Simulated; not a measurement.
# A sublattice moved along a line in SrCd2P2

All numbers below come from DFT PBEsol, scalar-relativistic, plane waves, PAW. Settings: plane waves to 420 eV, k-mesh 9×9×4 (Γ-centred), Gaussian smearing 0.05 eV. No spin polarisation. Energies are free energies at this smearing, counted from the undisturbed cell; pressure is positive in compression.

Zero of the scan (as given, not relaxed at this level; it stands at -2.3 GPa, and it needn't be the usual structure):

```yaml
crystal:
  lattice:
    - [4.35952, 0.00000, 0.00000]
    - [-2.17976, 3.77546, 0.00000]
    - [0.00000, 0.00000, 7.31153]
  atoms:
    - { symbol: Sr, position: [0.00000, 0.00000, 0.00000] }
    - { symbol: Cd, position: [0.33333, 0.66667, 0.63487] }
    - { symbol: Cd, position: [0.66667, 0.33333, 0.36513] }
    - { symbol: P, position: [0.66667, 0.33333, 0.74567] }
    - { symbol: P, position: [0.33333, 0.66667, 0.25433] }
```

Every P atom is moved by x along the Cartesian unit vector (-0.697, -0.402, 0.594); the cell and all other atoms stay fixed.

Over the sampled range (-0.5000 to 0.3750), is the undisturbed cell the lowest point?

Yes, every other sampled point lies higher.

Does the gap on the k-mesh survive along the scan?

It is 0.64 eV at the start and stays between 0.50 and 0.64 eV.

The scan:

| x (Å) | ΔE (meV/cell) |
| --- | --- |
| -0.5000 | 1283.9 |
| -0.2500 | 255.0 |
| 0.0000 | 0.0 |
| 0.3750 | 634.8 |

Run times: 4 of the runs behind this (PBEsol single point; inputs of 5 atoms) took 4.9 to 17 s of wall time each, on one thread (processor not recorded). The program was a development build.
